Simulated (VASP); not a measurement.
Crystal: DyN.

```
Dy N
1.0
     0.00000    2.45250    2.45250
     2.45250    0.00000    2.45250
     2.45250    2.45250    0.00000
Dy N
1 1
Direct
  0.00000 0.00000 0.00000
  0.50000 0.50000 0.50000
```

```yaml
Program: VASP 6.6.1
Task: relaxation of cell and atoms
Functional: vdW-DF-cx
Potentials_or_basis: VASP PAW PBE potentials, release 64 (Dy, N)
Cutoff: 600 eV
k_mesh: 9 × 9 × 9
Occupations: fermi-dirac, width 0.05 eV
Spin: collinear spin, ferromagnetic start
Starting_moments: "[5.0, 0.0] μB"
```

At the start: pressure -6.1 GPa; volume 14.75 Å³/atom.

Question: How do energy, volume and symmetry change on relaxing?

Answer: Over 4 steps the energy falls by 8.2 meV/atom and the volume is 14.11 Å³/atom (-4.4 %); space group Fm-3m (No. 225, to 0.05 Å); moment 5.02 μB per cell.

The path:
| step | energy change (eV) | largest force (eV/Å) | pressure (GPa) | volume (Å³) |
| --- | --- | --- | --- | --- |
| 1 | 0.0000 | 0.0000 | -6.14 | 29.50 |
| 2 | 0.0037 | 0.0000 | 6.40 | 27.15 |
| 3 | -0.0158 | 0.0000 | -1.03 | 28.39 |
| 4 | -0.0165 | 0.0000 | -0.08 | 28.21 |

Final structure:
```cif
data_structure
_symmetry_space_group_name_H-M 'P 1'
_symmetry_Int_Tables_number 1
_cell_length_a 3.4171
_cell_length_b 3.4171
_cell_length_c 3.4171
_cell_angle_alpha 60.000
_cell_angle_beta 60.000
_cell_angle_gamma 60.000
_cell_volume 28.21
loop_
_atom_site_label
_atom_site_type_symbol
_atom_site_fract_x
_atom_site_fract_y
_atom_site_fract_z
_atom_site_occupancy
Dy1 Dy 0.00000 0.00000 0.00000 1
N1 N 0.50000 0.50000 0.50000 1
```

Caveat: the magnetic or orbital state may not be the lowest; the PAW data sets were made with another functional, which shifts forces and pressure a little; without U or exact exchange the f levels are misplaced, which can close gaps and shift moments and volumes.

Time and hardware: the vdW-DF-cx cell relaxation behind this (2 atoms in its input) needed 8.4 min on one MPI rank of Intel Xeon 6975P-C (Granite Rapids). The command was `mpirun -np 1 vasp_std > vasp.out`. The host was shared with other jobs.
